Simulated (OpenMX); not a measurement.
# ZnS (F-43m) in OpenMX: a series of runs

Runs on ZnS. Level: PBE. Tasks: single point.

Program: OpenMX 3.8.5. These are calculated values, not measurements. Logs are shortened: lines on timing, memory, paths and dates and some standing lists are left out, and cuts for length are marked.

## Step 1: The undisturbed crystal

The structure is cubic, space group F-43m (No. 216). Conventional cell: a = 5.404 Å, b = 5.404 Å, c = 5.404 Å, α = 90.00°, β = 90.00°, γ = 90.00°. Zn (site symmetry -43m) has 4 S at 2.34 Å as nearest neighbours. S (site symmetry -43m) is surrounded by 4 Zn at 2.34 Å.

## Step 2: Single point, PBE (atoms moved at random, drawn with an rms of 0.05 Å)

ZnS.dat

```
System.CurrrentDirectory             ./
System.Name                          ZnS
DATA.PATH                            ./DFT_DATA13
level.of.stdout                      1
level.of.fileout                     1
Species.Number                       2
<Definition.of.Atomic.Species
  Zn  Zn6.0H-s3p2d2          Zn_PBE13H
  S   S7.0-s2p2d1f1          S_PBE13
Definition.of.Atomic.Species>

Atoms.Number                         2
Atoms.SpeciesAndCoordinates.Unit     FRAC
<Atoms.SpeciesAndCoordinates
    1  Zn    0.7397190000    0.7437320000    0.7477960000  10.000 10.000
    2  S    -0.0090390000    0.0118540000   -0.0118510000   3.000  3.000
Atoms.SpeciesAndCoordinates>

Atoms.UnitVectors.Unit               Ang
<Atoms.UnitVectors
     0.0000000000    2.7020000000    2.7020000000
     2.7020000000    0.0000000000    2.7020000000
     2.7020000000    2.7020000000    0.0000000000
Atoms.UnitVectors>

scf.XcType                           GGA-PBE
scf.SpinPolarization                 off
scf.ElectronicTemperature            580.226
scf.energycutoff                     100.0
scf.maxIter                          100
scf.EigenvalueSolver                 band
scf.Kgrid                            9 9 9
scf.Mixing.Type                      rmm-diisk
scf.Init.Mixing.Weight               0.05
scf.Min.Mixing.Weight                0.001
scf.Max.Mixing.Weight                0.3
scf.Mixing.History                   25
scf.Mixing.StartPulay                8
scf.criterion                        1.0e-8
scf.stress.tensor                    on
MD.Type                              nomd
```

Potentials or basis: OpenMX 2013 PBE set, Zn6.0H-s3p2d2, S7.0-s2p2d1f1, grid cutoff 100 Ry.

Run with:

```console
$ openmx ZnS.dat -nt 1 > ZnS.std
```

ZnS.out:

```text
Required cutoff energy (Ryd) for 3D-grids = 100.0000
      Used cutoff energy (Ryd) for 3D-grids = 91.9894, 91.9894, 91.9894
  Num. of grids of a-, b-, and c-axes = 18, 18, 18

  Num.Grid1.    18
  Num.Grid2.    18
  Num.Grid3.    18

  Cell_Volume =    266.245659912682 (Bohr^3)
  GridVol     =      0.045652547996 (Bohr^3)
  Cell vectors (bohr) of the grid cell (gtv)
    gtv_a =  0.000000000000,  0.283668867841,  0.283668867841
    gtv_b =  0.283668867841,  0.000000000000,  0.283668867841
    gtv_c =  0.283668867841,  0.283668867841,  0.000000000000
    |gtv_a| =  0.401168360124
    |gtv_b| =  0.401168360124
    |gtv_c| =  0.401168360124

***********************************************************

***********************************************************
                  SCF history at MD= 1
***********************************************************

   SCF=   1  NormRD=  1.000000000000  Uele= -34.632943390473
   SCF=   2  NormRD=  0.283297395120  Uele= -34.753433014295
   SCF=   3  NormRD=  0.255423338689  Uele= -34.857692541162
   SCF=   4  NormRD=  0.141222419338  Uele= -35.341198487923
   SCF=   5  NormRD=  0.094131147972  Uele= -35.485753245986
   SCF=   6  NormRD=  0.065742775809  Uele= -35.523996994390
   SCF=   7  NormRD=  0.046072417935  Uele= -35.533691866197
   SCF=   8  NormRD=  0.032257466889  Uele= -35.536455676175
   SCF=   9  NormRD=  0.001805485971  Uele= -35.538305456944
   SCF=  10  NormRD=  0.000635745253  Uele= -35.545684550184
   SCF=  11  NormRD=  0.000146546044  Uele= -35.542209939796
   SCF=  12  NormRD=  0.000006959908  Uele= -35.542681393617
   SCF=  13  NormRD=  0.000001914292  Uele= -35.542663101967
   SCF=  14  NormRD=  0.000000234390  Uele= -35.542662887312
   SCF=  15  NormRD=  0.000000021613  Uele= -35.542662934511
   SCF=  16  NormRD=  0.000000002503  Uele= -35.542662934145

***********************************************************
        Total energy (Hartree) at MD = 1
***********************************************************

  Uele.        -35.542662934145

  Ukin.        121.932556583151
  UH0.       -1136.575568161609
  UH1.           0.015106778272
  Una.         -95.008588630507
  Unl.         -31.209174048354
  Uxc0.        -12.762896412101
  Uxc1.        -12.762896412101
  Ucore.       932.911693898066
  Uhub.          0.000000000000
  Ucs.           0.000000000000
  Uzs.           0.000000000000
  Uzo.           0.000000000000
  Uef.           0.000000000000
  UvdW           0.000000000000
  Utot.       -233.459766405184

  Note:
[... 19 lines left out ...]
  (see also PRB 72, 045121(2005) for the energy contributions)

  Chemical potential (Hartree)      -0.150756835938

***********************************************************
           Eigenvalues (Hartree) of SCF KS-eq.
***********************************************************

   Chemical Potential (Hatree) =  -0.15075683593750
   Number of States            =  25.99999999999998
   Eigenvalues
              Up-spin           Down-spin

   kloop=0
   k1=  -0.44444 k2=  -0.44445 k3=  -0.44444

    1   -4.79867338924325  -4.79867338924325
    2   -3.11554079032729  -3.11554079032729
    3   -3.11270190074803  -3.11270190074803
    4   -3.11045178654746  -3.11045178654746
    5   -0.64630177059234  -0.64630177059234
    6   -0.43482751087391  -0.43482751087391
[... 11 lines left out ...]
   18    0.26903294351663   0.26903294351663
   19    0.28923708582052   0.28923708582052
   [... 20 higher levels ...]

   kloop=1
   k1=  -0.44444 k2=  -0.44445 k3=  -0.33333

    1   -4.79867117423122  -4.79867117423122
    2   -3.11554586965312  -3.11554586965312
    3   -3.11268801122024  -3.11268801122024
    4   -3.11045213544981  -3.11045213544981
    5   -0.64642604221185  -0.64642604221185
    6   -0.43434193619533  -0.43434193619533
[... 11 lines left out ...]
   18    0.24496040900310   0.24496040900310
   19    0.29895205833795   0.29895205833795
   [... 20 higher levels ...]

   [... 362 further k-points ...]

   kloop=364
   k1=   0.00000 k2=  -0.00000 k3=   0.00000

    1   -4.79854113887788  -4.79854113887788
    2   -3.11579642167768  -3.11579642167768
    3   -3.11280947250880  -3.11280947250880
    4   -3.11055204368383  -3.11055204368383
    5   -0.67848266080107  -0.67848266080107
    6   -0.44244358624237  -0.44244358624237
[... 11 lines left out ...]
   18    0.23809995692382   0.23809995692382
   19    0.23817398050651   0.23817398050651
   [... 20 higher levels ...]

***********************************************************
                   Mulliken populations
***********************************************************

  Total spin moment (muB)   0.000000000

                    Up spin      Down spin     Sum           Diff
      1   Zn      9.876543467  9.876543467  19.753086934   0.000000000
      2    S      3.123456533  3.123456533   6.246913066   0.000000000

 Sum of MulP: up   =    13.00000 down          =    13.00000
              total=    26.00000 ideal(neutral)=    26.00000

  Decomposed Mulliken populations

    1   Zn          Up spin      Down spin     Sum           Diff
            multiple
  s           0    0.998979597  0.998979597   1.997959194   0.000000000
   sum over m      0.998979597  0.998979597   1.997959194   0.000000000
  s           1    0.368564052  0.368564052   0.737128105   0.000000000
   sum over m      0.368564052  0.368564052   0.737128105   0.000000000
  s           2   -0.003637732 -0.003637732  -0.007275464   0.000000000
   sum over m     -0.003637732 -0.003637732  -0.007275464   0.000000000
   sum over m+mul  1.363905917  1.363905917   2.727811835   0.000000000
  px          0    0.999396701  0.999396701   1.998793403   0.000000000
  py          0    0.999482604  0.999482604   1.998965207   0.000000000
  pz          0    0.999567975  0.999567975   1.999135950   0.000000000
   sum over m      2.998447280  2.998447280   5.996894560   0.000000000
  px          1    0.160745613  0.160745613   0.321491226   0.000000000
  py          1    0.160581156  0.160581156   0.321162312   0.000000000
  pz          1    0.160132856  0.160132856   0.320265711   0.000000000
   sum over m      0.481459625  0.481459625   0.962919249   0.000000000
   sum over m+mul  3.479906905  3.479906905   6.959813809   0.000000000
  d3z^2-r^2   0    0.990621940  0.990621940   1.981243881   0.000000000
  dx^2-y^2    0    0.990602517  0.990602517   1.981205034   0.000000000
  dxy         0    0.987269496  0.987269496   1.974538991   0.000000000
  dxz         0    0.987271143  0.987271143   1.974542286   0.000000000
  dyz         0    0.987305943  0.987305943   1.974611886   0.000000000
   sum over m      4.943071039  4.943071039   9.886142078   0.000000000
  d3z^2-r^2   1    0.017231313  0.017231313   0.034462627   0.000000000
  dx^2-y^2    1    0.017325338  0.017325338   0.034650676   0.000000000
  dxy         1    0.018344822  0.018344822   0.036689645   0.000000000
  dxz         1    0.018393009  0.018393009   0.036786018   0.000000000
  dyz         1    0.018365123  0.018365123   0.036730247   0.000000000
   sum over m      0.089659606  0.089659606   0.179319212   0.000000000
   sum over m+mul  5.032730645  5.032730645  10.065461289   0.000000000

    2    S          Up spin      Down spin     Sum           Diff
            multiple
  s           0    0.904697552  0.904697552   1.809395105   0.000000000
   sum over m      0.904697552  0.904697552   1.809395105   0.000000000
  s           1   -0.004450414 -0.004450414  -0.008900828   0.000000000
   sum over m     -0.004450414 -0.004450414  -0.008900828   0.000000000
   sum over m+mul  0.900247138  0.900247138   1.800494276   0.000000000
  px          0    0.739450117  0.739450117   1.478900234   0.000000000
  py          0    0.739362729  0.739362729   1.478725457   0.000000000
  pz          0    0.739471573  0.739471573   1.478943146   0.000000000
   sum over m      2.218284418  2.218284418   4.436568837   0.000000000
  px          1   -0.004495164 -0.004495164  -0.008990327   0.000000000
  py          1   -0.004510626 -0.004510626  -0.009021252   0.000000000
  pz          1   -0.004471656 -0.004471656  -0.008943312   0.000000000
   sum over m     -0.013477445 -0.013477445  -0.026954891   0.000000000
   sum over m+mul  2.204806973  2.204806973   4.409613946   0.000000000
  d3z^2-r^2   0    0.008939047  0.008939047   0.017878093   0.000000000
  dx^2-y^2    0    0.008943769  0.008943769   0.017887537   0.000000000
  dxy         0    0.012490130  0.012490130   0.024980261   0.000000000
  dxz         0    0.012474998  0.012474998   0.024949997   0.000000000
  dyz         0    0.012484714  0.012484714   0.024969428   0.000000000
   sum over m      0.055332658  0.055332658   0.110665316   0.000000000
   sum over m+mul  0.055332658  0.055332658   0.110665316   0.000000000
  f5z^2-3r^2  0    0.003247728  0.003247728   0.006495456   0.000000000
  f5xz^2-xr^2 0   -0.008201769 -0.008201769  -0.016403538   0.000000000
  f5yz^2-yr^2 0   -0.008183792 -0.008183792  -0.016367585   0.000000000
  fzx^2-zy^2  0   -0.014976211 -0.014976211  -0.029952422   0.000000000
  fxyz        0   -0.001569903 -0.001569903  -0.003139806   0.000000000
  fx^3-3*xy^2 0   -0.003624810 -0.003624810  -0.007249619   0.000000000
  f3yx^2-y^3  0   -0.003621479 -0.003621479  -0.007242958   0.000000000
   sum over m     -0.036930236 -0.036930236  -0.073860472   0.000000000
   sum over m+mul -0.036930236 -0.036930236  -0.073860472   0.000000000

***********************************************************
       xyz-coordinates (Ang) and forces (Hartree/Bohr)
***********************************************************

<coordinates.forces
  2
    1    Zn     4.03011   4.01927   4.00828   0.009731909938  0.004609446092  0.011277419041
    2     S     2.70201   5.34756   2.70961  -0.003079275931  0.004293002328 -0.006487601197
coordinates.forces>

***********************************************************
       Fractional coordinates of the final structure
***********************************************************

     1     Zn     0.73971900000000   0.74373200000000   0.74779600000000
     2      S     0.99096100000000   0.01185400000000   0.98814900000000
```

Wall time 46 s (1 thread of Arm Neoverse V1, shared host); peak memory 0.24 GiB.

Results:

```yaml
Pressure: 11.6 GPa
Band_gap_on_the_k_mesh: 2.31 eV, direct
Mulliken_charges: Zn +0.25; S -0.25 e
```

Caveat: Mulliken charges move with the basis; the real-space grid is coarse for these elements, which adds noise of up to some 20 meV/atom to energies and shifts forces, pressures and volumes; the real-space grid is too coarse here: the forces don't sum to zero and aren't listed, and the energy moves when atoms move against the grid; the basis of atomic orbitals isn't converged, which shifts pressures, moduli and gaps.

(Part 1 of 2 ends here.)
